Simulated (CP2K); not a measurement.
WN2 under changes of volume

One of the cells (13.180 Å³/atom); the others are scaled copies at fixed shape and fractional positions:

```xyz
3
Lattice="5.7156 0.0000 0.0000 4.9850 2.7961 0.0000 4.9850 1.3026 2.4742" Properties=species:S:1:pos:R:3 pbc="T T T"
W     0.0000    0.0000    0.0000
N    12.9093    3.3732    2.0362
N     2.7764    0.7255    0.4379
```

```yaml
Program: CP2K 2026.2
Functional: PBE
Potentials_or_basis: POTENTIAL_UZH W GTH-PBE-q14, N GTH-PBE-q5; TZVP-MOLOPT-PBE-GTH basis
Density_cutoff: 6123 eV
k_mesh: 11 × 11 × 11
Occupations: fermi-dirac, width 0.05 eV
Spin: no spin polarisation
```

```tsv
volume (Å³/atom)	energy over the lowest point (meV/atom)	pressure (GPa)	largest force (eV/Å)
12.390	0.00	-11.8	0.630
12.653	21.58	-14.5	0.528
12.917	47.34	-16.9	0.489
13.180	76.92	-19.0	0.408
13.444	?	?	?
13.708	145.86	-22.7	0.262
13.971	184.51	-24.2	0.195
```

Task: What does the run at 13.444 Å³/atom give?

Result: Energy over the lowest point 109.89 meV/atom; pressure -21.0 GPa; largest force 0.333 eV/Å.

Worked out: A Birch-Murnaghan fit of order 3 (a polynomial in V^(-2/3)) to the other rows has no minimum within the range. It gives 109.85 meV/atom at 13.444 Å³/atom, against the run's 109.89, and -dE/dV = -21.0 GPa, against -21.0.

Energies are extrapolated to zero smearing.

Caveats: the basis of atomic orbitals isn't converged, which shifts pressures, moduli and gaps.

Time and hardware: 7 timed runs behind this (PBE single point; inputs of 3 atoms) took 2.6 to 3.1 min of wall time each (median 2.7 min), on one thread of Arm Neoverse V1. Launch command: `OMP_NUM_THREADS=1 cp2k.psmp -i wn2_eos.inp -o wn2_eos.out`. The hosts were shared with other jobs, which can slow a run.
